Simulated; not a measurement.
YbAs: single point with PBE

YbAs:

```
Yb As
1.0
     0.00000    2.84900    2.84900
     2.84900    0.00000    2.84900
     2.84900    2.84900    0.00000
Yb As
1 1
Direct
  0.00000 0.00000 0.00000
  0.50000 0.50000 0.50000
```

- Program: an electronic-structure code
- Task: single point
- Functional: PBE
- Potentials or basis: built-in PAW
- Cutoff: 420 eV (not typed: the program's choice for these potentials)
- k mesh: 8 × 8 × 8
- Occupations: gaussian, width 0.1 eV
- Spin: collinear spin, ferromagnetic start
- Starting moments: [1.0, 0.0] μB

The pressure is 3.6 GPa and the band gap on the k mesh is none (metal or under the smearing width). The net moment is 0.00 μB per cell. The absolute moment is 0.00 μB per cell.

Levels at points of the mesh, in eV from the Fermi level:
Spin up:
```tsv
k point	band 17	band 18	band 19	band 20	band 21	band 22	band 23	band 24
(0.00, 0.00, 0.00)	-0.30	1.59	1.59	1.59	2.91	2.91	2.91	3.93
(0.00, 0.00, -0.50)	-0.35	-0.35	-0.30	-0.27	4.77	5.83	5.90	5.90
(0.00, -0.50, -0.50)	-0.35	-0.26	0.42	0.42	0.70	4.33	5.23	6.95
```
Spin down:
```
             k point  band 16  band 17  band 18  band 19  band 20  band 21  band 22  band 23  band 24
  (0.00, 0.00, 0.00)    -0.30    -0.30     1.59     1.59     1.59     2.91     2.91     2.91     3.93
 (0.00, 0.00, -0.50)    -0.38    -0.35    -0.35    -0.30    -0.27     4.77     5.83     5.90     5.90
(0.00, -0.50, -0.50)    -0.35    -0.35    -0.26     0.42     0.42     0.70     4.33     5.23     6.95
```

Wall time 3.1 s on 2 threads of AMD EPYC 7R43 64-Core Processor (Zen 3) (shared host), peak memory 0.45 GiB.

Caveat: spin-orbit coupling is left out, which moves the levels of the heavy elements; without U or exact exchange the f levels are misplaced, which can close gaps and shift moments and volumes; the starting moments weren't kept. The state reached can hang on the start; a lower one may exist.
